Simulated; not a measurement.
Structure: MoSi₂ (P6_222) from a database of computed structures, at its r2SCAN minimum. The symmetry is P6_222 (No. 180, hexagonal); a = 4.584 Å, c = 6.577 Å in the conventional setting, 13.30 Å³ an atom. Si has 5 Si at 2.55–2.67 Å and 5 Mo at 2.57–2.67 Å; Mo has 10 Si at 2.57–2.67 Å.

```
CELL_PARAMETERS angstrom
4.58402 0.00000 0.00000
-2.29201 3.96988 0.00000
0.00000 0.00000 6.57707
ATOMIC_POSITIONS crystal
Si 0.16386 0.83614 0.83333
Si 0.32773 0.16386 0.16667
Si 0.83614 0.67227 0.50000
Si 0.83614 0.16386 0.83333
Si 0.67227 0.83614 0.16667
Si 0.16386 0.32773 0.50000
Mo 0.50000 0.00000 0.50000
Mo 0.00000 0.50000 0.16667
Mo 0.50000 0.50000 0.83333
```

4 runs of the program on this cell differ in the functional (and in the settings that go with it). Levels are in eV from each run's valence top; v1 is the last filled band, c1 the first empty one.

Run A, mean stress -4.7 GPa (compression positive):
```
point     v5     v3     v1    c1    c2    c3
    Γ  -3.03  -2.74  -0.83  1.95  2.34  2.34
    M  -2.32  -1.59  -0.66  0.03  0.66  0.83
    K  -2.83  -1.09  -0.89  0.60  0.98  0.98
```

Run B, mean stress -2.2 GPa (compression positive):
```
point     v5     v3     v1    c1    c2    c3
    Γ  -3.35  -3.05  -0.92  2.82  3.02  3.02
    M  -2.49  -1.68  -0.68  0.54  1.29  1.39
    K  -3.11  -1.12  -0.90  1.23  1.55  1.55
```

Run C, mean stress -2.5 GPa (compression positive):
```
point     v5     v3     v1    c1    c2    c3
    Γ  -3.41  -3.10  -0.95  3.53  3.70  3.70
    M  -2.52  -1.70  -0.68  1.17  1.93  2.02
    K  -3.16  -1.14  -0.90  1.88  2.21  2.21
```

Run D, mean stress 0.0 GPa (compression positive):
```
point     v5     v3     v1    c1    c2    c3
    Γ  -3.17  -2.91  -0.86  2.23  2.56  2.56
    M  -2.38  -1.62  -0.68  0.16  0.85  1.00
    K  -2.95  -1.11  -0.90  0.79  1.13  1.13
```

Problem. Match the runs to LDA, r2SCAN, HSE06, PBE0.

Solution. A is LDA, B is HSE06, C is PBE0, D is r2SCAN. In order of the gap: LDA 0.03, r2SCAN 0.16, HSE06 0.54, PBE0 1.17 eV. The stress vanishes for r2SCAN, which relaxed the cell.

No spin polarisation and no zero-point or thermal motion.

Spin-orbit coupling is left out.

The program warns that its thresholds are loose for a hybrid's stress.

Gaps or overlaps of about a tenth of an eV are at the limit of these meshes: between the points read a gap can be smaller or closed.

The meshes of the hybrids are coarse, so their gaps aren't converged to the digits shown.

Wall time of the runs with 9 atoms in the input: LDA single point, 4.6 s; r2SCAN single point, 7.8 s; PBE band structure, 7.8 s; PBE relaxation, 9.7 s; r2SCAN relaxation, 25 s; HSE06 single point, 3.1 min; PBE0 single point, 3.2 min. They ran on 4 threads of Arm Neoverse V2 or Intel Xeon Platinum 8259CL (Skylake/Cascade Lake). Launch command: `dft run input.yaml --threads 4 --pin off --max-ram 7372MiB --backend cpu --events-out ev --progress --plain --runs-dir out`. The times give a sense of scale, and aren't a controlled comparison. The hosts were shared, so the times are rough. The program was a development build.
